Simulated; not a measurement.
# CrI2: how the settings move a single-point run

Question: which choices in the input matter for CrI2?

Program: an electronic-structure code. Level of theory: reference: DFT, PBEsol+U, PAW with the program's default frozen-core files, scalar-relativistic. These are calculated values, not measurements.

## Step 1: The system as given

It takes space group C2/m (No. 12, monoclinic). The conventional cell has a = 7.871 Å, b = 3.947 Å, c = 8.096 Å, α = 90.00°, β = 115.40°, γ = 90.00°. Around Cr (site symmetry 2/m) lie 4 I at 2.74 Å. I (site symmetry m) has 2 Cr at 2.74 Å in its first shell of neighbours.

Coordinates:

```xyz
3
Lattice="3.9355 -1.9735 0.0000 3.9355 1.9735 0.0000 -3.4725 0.0000 7.3139" Properties=species:S:1:pos:R:3 pbc="T T T"
Cr    0.0000    0.0000    0.0000
I    -0.5220    0.0000    5.6810
I     4.9204    0.0000    1.6329
```

## Step 2: The reference run

Input file input.yaml:

```yaml
crystal:
  lattice:
    - [3.935452, -1.973483, 0.0]
    - [3.935452, 1.973483, 0.0]
    - [-3.472495, 0.0, 7.313896]
  atoms:
    - { symbol: Cr, position: [0.0, 0.0, 0.0], spin: 3.0 }
    - { symbol: I, position: [0.276363, 0.276363, 0.776738] }
    - { symbol: I, position: [0.723637, 0.723637, 0.223262] }
magnetization:
  spin_polarized: true
kpoints:
  mp_grid: { grid: [6, 6, 3] }
scf:
  occupations: { method: fermi_dirac, width: 0.02 }
hamiltonian:
  xc: pbesol
  pseudopotentials: { kind: paw }
  hubbard: { sites: [{ species: Cr, l: d, u_eff: 3 }] }
output:
  forces: true
  stress: true
  eigenvalues: true
  hubbard: { sites: [{ species: Cr, l: d }] }
  populations: true
  dos: { projected: true, de: 0.1, e_range: [-10, 8] }
  write_density: true
  write_potential: true
  elf: true
  volumetric_format: npy
```

Launch:

```sh
$ dft run input.yaml --threads 2 --pin off --max-ram 6144MiB --backend cpu --events-out ev --progress --plain --runs-dir out
```

## Step 3: Variant: hubbard.double_counting amf

Edit input.yaml of step 2 so:

```diff
@@ -18,3 +18,3 @@
   pseudopotentials: { kind: paw }
-  hubbard: { sites: [{ species: Cr, l: d, u_eff: 3 }] }
+  hubbard: { sites: [{ species: Cr, l: d, u_eff: 3 }], double_counting: amf }
 output:
@@ -25,6 +25 @@
   populations: true
-  dos: { projected: true, de: 0.1, e_range: [-10, 8] }
-  write_density: true
-  write_potential: true
-  elf: true
-  volumetric_format: npy
```

**Question.** What will these runs give? Wanted: for each run, ending; energy change; pressure; gap; abs. moment; force.

**Answer**, as computed:

```csv
run,ending,energy change,pressure (GPa),gap (eV),abs. moment (μB),force (eV/Å),cycles,time
reference,converged,0,-0.6,1.03,4.51,0.05,21,17 s
1: hubbard.double_counting amf,converged,-491.5 meV/atom (Hubbard term changed: no physical gain or loss),-1.5,1.41,4.01,0.21,20,22 s
```

Times don't compare one to one where runs were asked for different outputs or read a saved state (see the inputs); cycles may leave out searches for a lower state.

Residual by cycle in the longest SCF loop of each run; runs are numbered as in the table. The quantity is the density residual dr2, in eV.

```csv
cycle,reference,run 1
1,4.2,4.7
3,0.191,0.261
5,0.00978,0.025
6,0.00169,0.00308
8,8.8e-5,2.4e-4
10,1.5e-4,1.6e-5
12,8.5e-5,1.7e-5
14,5.2e-5,5.6e-6
16,3.2e-6,7.1e-8
17,3.0e-6,3.9e-5
19,7.8e-8,2.6e-7
21,1.7e-9,-
```

Changing the double counting of the Hubbard term moves the energy by -491.5 meV/atom, and the pressure goes from -0.6 to -1.5 GPa, the gap on the mesh goes from 1.03 to 1.41 eV, the absolute moment goes from 4.51 to 4.01 μB and the largest force goes from 0.05 to 0.21 eV/Å. The U term adds an energy of its own, so the shift says nothing about which run is better. A changed U is a change of model: its shifts are not errors of convergence. The gap of the reference lacks spin-orbit coupling, though the cell holds I.

Time and hardware: of two timed runs behind this (inputs of 3 atoms), the shorter took 17 s of wall time and the longer 22 s, on 2 threads of Arm Neoverse V2. The hosts were shared, so the times are rough. The program was a development build.
